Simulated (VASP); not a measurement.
Write the native input for VASP 6.6.1 that does the following.

| Quantity | Value |
| --- | --- |
| Task | single point |
| Functional | LDA |
| Potentials or basis | VASP PAW LDA potentials, release 64 (Rb_sv, I, O) |
| Cutoff | 520 eV |
| k mesh | 6 × 6 × 6 |
| Occupations | gaussian, width 0.05 eV |
| Spin | no spin polarisation |
| Dipole correction | no |
| Further INCAR settings | ALGO = Normal; EDIFF = 1e-07; NBANDS = 25 |

The structure of RbIO3 lies in POSCAR:

```
RbIO3
1.0
    3.1363049516      1.8107465080      2.7088017762
   -3.1363049516      1.8107465080      2.7088017762
    0.0000000000     -3.6214930161      2.7088017762
Rb I O
1 1 3
Direct
    0.5156429500      0.5156429500      0.5156429500
    0.0010502000      0.0010502000      0.0010502000
    0.0365325900      0.6019416700      0.0365325900
    0.0365325900      0.0365325900      0.6019416700
    0.6019416700      0.0365325900      0.0365325900
```

The cell comes from a database or a generator and needn't be the stable form of this composition.

One way to write it, as run:

INCAR

```
SYSTEM = RbIO3
PREC = Accurate ; ENCUT = 520
EDIFF = 1E-7 ; ISMEAR = 0
SIGMA = 0.05 ; LREAL = .False.
LASPH = .True. ; NELM = 100
ALGO = Normal ; ISIF = 2
LWAVE = .False. ; LCHARG = .False.
NBANDS = 25
```

KPOINTS

```
regular mesh
0
Gamma
  6 6 6
  0 0 0
```

Potentials or basis: VASP PAW LDA potentials, release 64 (Rb_sv, I, O).

The run is started by

```bash
$ cat potpaw_LDA.64/Rb_sv/POTCAR potpaw_LDA.64/I/POTCAR potpaw_LDA.64/O/POTCAR > POTCAR
$ mpirun -np 1 vasp_std > vasp.out
```

Results of the run:

```
Pressure               : -1.6 GPa
Largest force          : 0.531 eV/Å
Band gap on the k mesh : 2.70 eV, direct
```

Caveat: spin-orbit coupling is left out, which moves the levels of the heavy elements.

Wall time 52 s on 1 thread of Intel(R) Xeon(R) Platinum 8488C (Sapphire Rapids), with other jobs on the host, peak memory 0.22 GiB.
